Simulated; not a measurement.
# Levels of theory for Li2O (Pnma)

All numbers come from an electronic-structure code. (Simulation; spin polarisation is off.)

The cell is Li2O (Pnma) from a database structure; cell and atoms were relaxed with r2SCAN. It is orthorhombic, Pnma (No. 62); conventional cell a = 5.054 Å, b = 3.090 Å, c = 5.812 Å, 7.56 Å³ an atom. Around Li lie 3 O at 1.94–2.07 Å; around Li lie 4 O at 1.94–1.96 Å; around O lie 7 Li at 1.94–2.07 Å.

```
CELL_PARAMETERS angstrom
5.05442 0.00000 0.00000
0.00000 3.08959 0.00000
0.00000 0.00000 5.81249
ATOMIC_POSITIONS crystal
Li 0.01099 0.25000 0.15902
Li 0.14101 0.25000 0.57994
Li 0.35899 0.75000 0.07994
Li 0.48901 0.75000 0.65902
Li 0.51099 0.25000 0.34098
Li 0.64101 0.25000 0.92006
Li 0.85899 0.75000 0.42006
Li 0.98901 0.75000 0.84098
O 0.24591 0.75000 0.40049
O 0.25409 0.25000 0.90049
O 0.74591 0.75000 0.09951
O 0.75409 0.25000 0.59951
```

Relaxed lattice by functional, symmetry kept:

| functional | k mesh | a (Å) | b (Å) | c (Å) | volume (Å³/atom) |
| --- | --- | --- | --- | --- | --- |
| PBE | 6×8×4 | 5.110 | 3.132 | 5.902 | 7.87 |
| r2SCAN | 4×8×4 | 5.054 | 3.090 | 5.812 | 7.56 |
| PBEsol | 4×8×4 | 5.062 | 3.092 | 5.826 | 7.60 |

On this one geometry the levels give:

| level | k mesh | gap (eV) | kind | edges | least direct gap (eV) |
| --- | --- | --- | --- | --- | --- |
| PBE | 6×8×4 | 5.78 | direct | Γ | 5.78 |
| r2SCAN | 6×8×4 | 6.58 | direct | Γ | 6.58 |
| HSE06 | 4×6×4 | 7.49 | direct | Γ | 7.49 |
| PBE0 | 4×6×4 | 8.24 | direct | Γ | 8.24 |

PBE: smearing of 0.02 eV; the others have fixed occupations.
Wave cutoffs: 420 eV, 500 eV (r2SCAN).

HSE06 gives a direct gap of 7.49 eV at Γ.

r2SCAN covers 47 % of the step from PBE to HSE06. Among these functionals the gap stays direct.

r2SCAN (ground state on 4×8×4): The clamped-ion dielectric constant comes out as 2.86, 2.85 and 2.89 along x, y and z. Born charges, averaged over directions: Li +0.89 to +1.02, O -1.91 e. The program notes that the ground state's band table doesn't vouch for all the bands that the response reads.

On the PBEsol cell (a = 5.062 Å, b = 3.092 Å, c = 5.826 Å), with PBEsol: The zone-centre optical frequencies run from 157 to 668 cm⁻¹, none imaginary (the rest of the zone wasn't tested). With the long-range field the highest mode reaches 720 cm⁻¹. The clamped-ion dielectric constant comes out as 3.09, 3.08 and 3.12 along x, y and z. With the ions relaxed, ε⁰ is 15.9, 13.8 and 12.2 along x, y and z. Born charges, averaged over directions: Li +0.88 to +1.02, O -1.90 e. The program notes that the ground state's band table doesn't vouch for all the bands that the response reads.

The meshes of the hybrids are coarse, so their gaps aren't converged to the digits shown.

Run times: 9 timed runs behind this needed 15 s to 2 min of wall time each (median 39 s), on one NVIDIA H100 GPU, with 2 threads of AMD EPYC 7R13 (Zen 3). Of these: PBE relaxation (12 atoms), 15 s; PBE band structure (12 atoms), 19 s; PBEsol phonon run, 37 s; r2SCAN relaxation (12 atoms), 39 s; PBE0 single point (12 atoms), 62 s; HSE06 single point (12 atoms), 2 min. The times give a sense of scale, and aren't a controlled comparison. The hosts were shared, and the program was a development build.
